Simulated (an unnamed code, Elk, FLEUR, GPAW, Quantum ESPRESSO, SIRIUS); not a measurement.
## Ta: 7 runs at one level of theory

```
CELL_PARAMETERS angstrom
-1.65128 1.65128 1.65128
1.65128 -1.65128 1.65128
1.65128 1.65128 -1.65128
ATOMIC_POSITIONS crystal
Ta 0.00000 0.00000 0.00000
```

Alike in all runs: task equation of state; functional LDA; k mesh 11 × 11 × 11; occupations fermi-dirac, width 0.05 eV; no spin polarisation; no spin-orbit coupling. LDA stands for any of its common fits.

```json
{"program and potentials": "unnamed code, all-electron LAPW, scalar-relativistic", "plane-wave cutoff (eV)": "-", "notes": "-", "equilibrium volume (Å³/atom)": "17.20", "bulk modulus (GPa)": "226.3"}
{"program and potentials": "Elk, all-electron APW+lo, large basis", "plane-wave cutoff (eV)": "-", "notes": "-", "equilibrium volume (Å³/atom)": "17.20", "bulk modulus (GPa)": "226.6"}
{"program and potentials": "Quantum ESPRESSO, PseudoDojo 0.4.1 SR LDA standard", "plane-wave cutoff (eV)": "789", "notes": "-", "equilibrium volume (Å³/atom)": "17.09", "bulk modulus (GPa)": "228.5"}
{"program and potentials": "FLEUR, all-electron, FLAPW", "plane-wave cutoff (eV)": "-", "notes": "-", "equilibrium volume (Å³/atom)": "17.19", "bulk modulus (GPa)": "228.5"}
{"program and potentials": "Quantum ESPRESSO, GBRV 1.5 LDA", "plane-wave cutoff (eV)": "612", "notes": "-", "equilibrium volume (Å³/atom)": "17.21", "bulk modulus (GPa)": "229.7"}
{"program and potentials": "GPAW, PAW data sets generated for this functional", "plane-wave cutoff (eV)": "600", "notes": "-", "equilibrium volume (Å³/atom)": "17.20", "bulk modulus (GPa)": "227.6"}
{"program and potentials": "SIRIUS, all-electron FP-LAPW, apw+lo standard", "plane-wave cutoff (eV)": "-", "notes": "-", "equilibrium volume (Å³/atom)": "17.19", "bulk modulus (GPa)": "226.3"}
```

The equilibrium volume spans 17.09 (Quantum ESPRESSO, PseudoDojo 0.4.1 SR LDA standard) to 17.21 Å³/atom (Quantum ESPRESSO, GBRV 1.5 LDA), with all-electron results at 17.19 to 17.20. The bulk modulus spans 226.3 (unnamed code, all-electron LAPW, scalar-relativistic) to 229.7 GPa (Quantum ESPRESSO, GBRV 1.5 LDA), with all-electron results at 226.3 to 228.5. For a metal such a mesh isn't converged, which the comparison doesn't need.

The functional is the same throughout but for its coding, so the spread measures potentials, basis and numerics; runs on potential files found faulty are left out.

Wall-clock times: LDA equation of state in the unnamed code, 37 s on one thread. The hosts were shared with other jobs. The unnamed code was a development build. The version of Quantum ESPRESSO was 7.5.
